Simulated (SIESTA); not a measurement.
## Gd2O3 under changes of volume

One of the cells (14.192 Å³/atom); the others are scaled copies at fixed shape and fractional positions:

```
Gd O
1.0
     3.72853    0.00000    0.00000
    -1.86426    3.22900    0.00000
     0.00000    0.00000    5.89413
Gd O
2 3
Direct
  0.33333 0.66667 0.24788
  0.66667 0.33333 0.75212
  0.33333 0.66667 0.64569
  0.66667 0.33333 0.35431
  0.00000 0.00000 0.00000
```

The cell comes from a database or a generator and needn't be the stable form of this composition.

```yaml
Program: SIESTA 5.4.2
Functional: LDA
Potentials_or_basis: PseudoDojo 0.4 standard with PseudoDojo 3+ lanthanides (4f in the core) (PBE and LDA files)
Basis: DZP (energy shift 0.003 Ry; two zetas on semicore shells)
Grid_cutoff: 800 Ry
Energy_shift: 0.003 Ry
k_mesh: 6 × 6 × 4
Occupations: fermi-dirac, width 0.05 eV
Spin: collinear spin, ferromagnetic start
Starting_moments: "[7.0, 7.0, 0.0, 0.0, 0.0] μB"
```

```csv
volume (Å³/atom),energy over the lowest point (meV/atom),pressure (GPa),gap on the mesh (eV),largest force (eV/Å)
13.341,?,?,?,?
13.625,0.00,-1.6,3.93,0.095
13.909,5.86,-5.0,3.91,0.220
14.192,17.43,-8.1,3.88,0.371
14.476,34.11,-10.7,3.86,0.498
14.760,55.25,-13.1,3.83,0.605
15.044,80.35,-15.2,3.80,0.717
```

Task: What does the run at 13.341 Å³/atom give?

Result: Energy over the lowest point 0.53 meV/atom; pressure 2.3 GPa; gap on the mesh 3.96 eV; largest force 0.130 eV/Å.

Worked out: A Birch-Murnaghan fit of order 3 (a polynomial in V^(-2/3)) to the other rows has its minimum at 13.51 Å³/atom, just outside them, with B0 = V·E''(V) = 184 GPa and B' = 5.0 at fixed shape and positions, which overstates the stiffness. It gives 0.66 meV/atom at 13.341 Å³/atom, against the run's 0.53, and -dE/dV = 2.4 GPa, against 2.3. A straight line through the other rows of the gap, of slope -1.31 eV per unit of ln V, extrapolates to 3.96 eV, against the run's 3.96.

Energies are extrapolated to zero smearing.

Caveats: the potentials were made for another functional, which shifts forces and pressure; spin-orbit coupling is left out, which moves the levels of the heavy elements; the 4f electrons are frozen in the core as for a trivalent ion, so they carry no moment and show no levels; the basis of atomic orbitals isn't converged, which shifts pressures, moduli and gaps.

A mesh can miss the band edges.

Timing: 6 of the runs behind this (LDA single point; inputs of 5 atoms) took 4.8 to 5.3 min of wall time each (median 5.1 min), on one thread of Arm Neoverse V1. Launch command of the longest: `siesta Gd2O3.fdf > Gd2O3.out 2>&1`. The hosts were shared with other jobs.
